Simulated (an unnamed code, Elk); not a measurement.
# ThAs: Kohn–Sham core eigenvalues

```yaml
crystal:
  lattice:
    - [0.00000, 2.98600, 2.98600]
    - [2.98600, 0.00000, 2.98600]
    - [2.98600, 2.98600, 0.00000]
  atoms:
    - { symbol: Th, position: [0.00000, 0.00000, 0.00000] }
    - { symbol: As, position: [0.50000, 0.50000, 0.50000] }
```

Atoms are numbered in the order listed.

The cell is COD entry 9008741, as deposited and not checked against the literature; nothing was relaxed.

Level of theory: Elk 11.2.3 with local patches, DFT, PBE, all-electron APW+lo, Dirac cores, scalar-relativistic bands.

Settings: a Γ-centred 8×8×8 k mesh, Fermi–Dirac smearing of 0.0544 eV, R·Kmax = 8 on the mean sphere radius, lmax = 10, no spin polarisation; local orbitals for empty d or f shells were added to the species files; the unnamed code's LAPW agrees with Elk's plain run of this crystal in finding no gap (where the two part, Elk's levels and gaps are left out).

Levels are Kohn–Sham eigenvalues in eV below the Fermi level. Cores are solved by the Dirac equation on point nuclei, without Breit or QED terms; the bands are scalar-relativistic. These are initial-state values: measured binding energies are usually larger (except deep s levels of the heaviest atoms), while splittings and shifts carry over better.

As2 (sphere radius 2.31 bohr, 31.42 e inside): 1s 11710.2, 2s 1480.57, 2p1/2 1322.15, 2p3/2 1285.58, 3s 184.71, 3p1/2 131.50, 3p3/2 126.48

**Question.** List the core levels of Th1.

**Answer.** 1s 109812.3, 2s 20335.1, 2p1/2 19589.5, 2p3/2 16154.5, 3s 5090.7, 3p1/2 4753.2, 3p3/2 3966.3, 3d3/2 3429.5, 3d5/2 3268.2, 4s 1275.05, 4p1/2 1124.21, 4p3/2 921.43, 4d3/2 680.51, 4d5/2 643.03, 4f5/2 327.05, 4f7/2 317.49, 5s 275.73, 5p1/2 218.40, 5p3/2 171.97.

**Question.** What are the spin–orbit splittings of the core shells of Th1?

**Answer.** 2p 3435.0 eV, 3p 786.9 eV, 3d 161.3 eV, 4p 202.8 eV, 4d 37.5 eV, 4f 9.6 eV, 5p 46.4 eV.

Wall-clock with 2 atoms in the input: unnamed code, 18 s on one thread (processor not recorded). Time covers all that its run computed. The unnamed code was a development build.
